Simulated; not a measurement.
# A series in volume scale on GaNi

Periodic Kohn-Sham DFT of a crystal at fixed atoms, scaled to volume_scale times the given cell; pressure positive in compression, energy less spherical unpolarised free atoms, largest_vzz the field gradient of largest size among the nuclei. The results are calculated, by an electronic-structure code.

The cell before it is scaled or strained (space group Pm-3m, No. 221):
```
GaNi
1.0
      2.8776     0.0000     0.0000
      0.0000     2.8776     0.0000
      0.0000     0.0000     2.8776
Ga Ni
1 1
Direct
  0.00000 0.00000 0.00000
  0.50000 0.50000 0.50000
```

Settings of every row: method frozen-core PAW; functional PBE; relativity scalar; k mesh 14x14x14; filling fermi-dirac; smearing width 0.05 eV; wave cutoff 420 eV; paw set soft_2.

Atom start moment: 0 on all atoms.

Limits: the cell comes from a prototype or a list of computed structures and needn't be the stable phase.

```
row  volume scale  V (Å³/atom)  pressure (GPa)
  1        0.9405       11.205          20.281
  2          0.98       11.676               ?
  3             1       11.914           7.103
  4          1.02       12.152           3.573
  5          1.06       12.629          -2.396
```

Question: what pressure should row 2 give?

Worked fit of pressure. Take u = (V_r/V)^(2/3) − 1 with V_r = 12.033 Å³ an atom, which is twice the finite (Eulerian) strain; such expansions in the strain, on which the Birch-Murnaghan equation of state is built, carry the rest volume and the bulk modulus. The shown rows have u = 0.04868, 0.00665, -0.00654, -0.03171. Least squares give pressure = 5.2874 + 268.193 × u + 817.62 × u² GPa; a straight line predicts inner rows, each left out in turn, worse (root mean square 0.83 against 0.0091 GPa). The rows lie off it by 0.000, -0.004, 0.005, -0.001 (root mean square 0.0032 GPa). The pressure vanishes at u = -0.0211, or V = 12.42 Å³ an atom, and there the bulk modulus at fixed shape and fractions is B = −V dP/dV = (2/3)(1 + u) dP/du = 153 GPa. The withheld row has u = 0.02028, so the fit gives 5.2874 + 268.193 × (0.02028) + 817.62 × (0.02028)² = 11.063 GPa.

The calculation gave 11.053 GPa. The fit lies 0.010 GPa (0.044 % of the column's range) above it; its largest miss of a shown row is 0.005 GPa.

Run times: 5 timed runs behind this (inputs of 2 atoms) needed 5 to 24 s of wall time each (median 5 s), on one thread of Arm Neoverse V1. Launch command: `dft run input.yaml --threads 1 --pin off --max-ram 2048MiB --backend cpu --events-out ev --progress --plain --runs-dir out`. The hosts were shared, and the program was a development build.
